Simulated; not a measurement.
This log comes from an electronic-structure code, run on BAs (F-43m) from a database of computed structures. The cell was relaxed beforehand with r2SCAN.

The cell:
```cif
data_structure
_symmetry_space_group_name_H-M 'P 1'
_symmetry_Int_Tables_number 1
_cell_length_a 3.3826
_cell_length_b 3.3826
_cell_length_c 3.3826
_cell_angle_alpha 60.000
_cell_angle_beta 60.000
_cell_angle_gamma 60.000
_cell_volume 27.37
loop_
_atom_site_label
_atom_site_type_symbol
_atom_site_fract_x
_atom_site_fract_y
_atom_site_fract_z
_atom_site_occupancy
B1 B 0.25000 0.25000 0.25000 1
As1 As 0.00000 0.00000 0.00000 1
```

The output, standing remarks left out:
```
Functional definition: HSE06
Crystal: 2 atoms, lattice volume = 27.368 Å³
Basis set: ecut = 420 eV, 531 PW (Γ)
Bands: 13, of which v1, the nominal top of the filled ones, is band 9 counted from 1 (8 counted from 0)
Symmetry: 24 space group operations
Space group: F-43m (ITA 216)
k-points: 16 of 216 (time reversal used)
Exchange kernel: α = 0.2500, screened, ω = 0.2079 Å⁻¹, Wigner–Seitz truncation, v(0) = 1044.4584 eV·Å³, q-mesh 6×6×6
preconditioner: auto → none  [insulator: Δε(μ)=1.899 eV  ℏωp=20.1 eV]
hybrid outer 1: dexx = +4.283e-3 eV, tail = 5.27e-5 eV
hybrid outer 2: dexx = +7.179e-7 eV, tail = 3.17e-7 eV, Δε = 2.51e-3 eV
hybrid SCF converged: 2 outer / 8 inner (+2 warm-up)
Free energy (F): -5013.475123 eV
Fermi energy:    10.676333 eV
--- Per-component energies (eV) ---
  E_band       = -258.146190
  E_kinetic    = 150.870637
  E_local      = -1697.158136
  E_nonlocal   = -658.760775
  E_hartree    = 942.224579
  E_xc         = -90.283290
  E_vxc        = -94.656253
  E_exx        = -66.682429
  E_paw        = -1869.567584
  E_vpaw       = 290.472730
  E_ewald      = -1723.345331
  E_core_change = -0.772800
--- G₀W₀: contour deformation, 7 samples at zero and on the imaginary axis and 1 off it, 216 q-points, 202 empty bands' worth ---
    ik  band        ε_KS         Σx   Σc(E_QP)       V_xc       Z   E_QP_lin       E_QP  E_QP is
     0     8     10.6763   -16.5274     0.7582   -15.3721  0.8139    10.2784    10.2792  root
     0     9     10.6763   -16.5274     0.7582   -15.3721  0.8139    10.2784    10.2792  root
     0    10     14.7883    -8.9013    -4.3193   -13.1608  0.8134    14.7285    14.7285  root
     0    11     14.7883    -8.9013    -4.3193   -13.1608  0.8134    14.7285    14.7285  root
     1     8      9.9543   -16.4528     0.9283   -15.1432  0.8116     9.5722     9.5730  root
     1     9      9.9543   -16.4528     0.9283   -15.1432  0.8116     9.5722     9.5730  root
     1    10     14.8531    -9.3213    -4.5387   -13.7647  0.8100    14.7578    14.7578  root
     1    11     15.7378    -8.8123    -4.5804   -13.3090  0.8072    15.6540    15.6540  root
     2     8      9.0341   -16.6619     1.2530   -15.0422  0.8072     8.6665     8.6673  root
     2     9      9.0341   -16.6619     1.2530   -15.0422  0.8072     8.6665     8.6673  root
     2    10     14.3917    -9.6531    -4.5239   -14.0621  0.8113    14.2769    14.2768  root
     2    11     16.4459    -8.0582    -4.7893   -12.7423  0.8048    16.3409    16.3407  root
     3     8      8.6919   -16.7762     1.3811   -15.0341  0.8052     8.3301     8.3309  root
     3     9      8.6919   -16.7762     1.3811   -15.0341  0.8052     8.3301     8.3309  root
     3    10     14.2093    -9.7954    -4.5041   -14.1813  0.8119    14.0912    14.0910  root
     3    11     16.3791    -7.7086    -4.7492   -12.3498  0.8074    16.2712    16.2711  root
     4     8      8.8454   -16.3485     1.2284   -14.7613  0.8071     8.4857     8.4865  root
     4     9      8.8454   -16.3485     1.2284   -14.7613  0.8071     8.4857     8.4865  root
     4    10     13.6762    -8.4060    -4.1296   -12.4577  0.8184    13.5984    13.5983  root
     4    11     17.3219    -8.8228    -5.0038   -13.6964  0.7941    17.1919    17.1917  root
     9     8      6.9146   -16.7021     1.8921   -14.4940  0.7938     6.5975     6.5985  root
     9     9      6.9146   -16.7021     1.8921   -14.4940  0.7938     6.5975     6.5985  root
     9    10     12.6176    -8.0855    -3.9674   -11.9397  0.8231    12.5045    12.5044  root
     9    11     14.5935    -6.9134    -4.4902   -11.2377  0.8197    14.4278    14.4276  root
    12     8      6.2243   -16.8433     2.1263   -14.4214  0.7876     5.9278     5.9287  root
    12     9      6.2243   -16.8433     2.1263   -14.4214  0.7876     5.9278     5.9287  root
    12    10     12.7506    -7.7031    -4.0297   -11.5743  0.8229    12.5922    12.5920  root
    12    11     12.8204    -7.4378    -4.1301   -11.4482  0.8267    12.7009    12.7008  root
```

The points are ik 0 = (0, 0, 0) (Γ), ik 1 = (0, 0, 1/6), ik 2 = (0, 0, 1/3), ik 3 = (0, 0, -1/2), ik 4 = (0, 1/6, 1/6), ik 9 = (0, 1/3, 1/3), ik 12 = (0, -1/2, -1/2); band 9 is the last filled one.

Question: Reconstruct the input.

Answer:
```yaml
crystal:
  # lattice and atoms as above
kpoints:
  mp_grid: { grid: [6, 6, 6] }
hamiltonian:
  xc: hse06
scf:
  occupations: { method: fixed }
gw:
  n_empty_bands: 202
  ecut_chi: 220
  qp_bands: [v2, c2]
  qp_kpoints: band_edges
  screening: { model: contour_deformation }
```
The quasiparticle table needs the gw block. The exchange loop and the term E_exx show exact exchange. Not every key shows in the log; this is the file that was used.

It took 74 s on 1 × NVIDIA H100 80GB HBM3 with 4 threads of AMD EPYC 7R13 Processor (Zen 3), with other jobs on the host, load about 9.3 per core; peak host memory 1.7 GiB.

The values are computed, spin-unpolarised, and not measurements.

The runs are scalar-relativistic, without spin-orbit coupling.
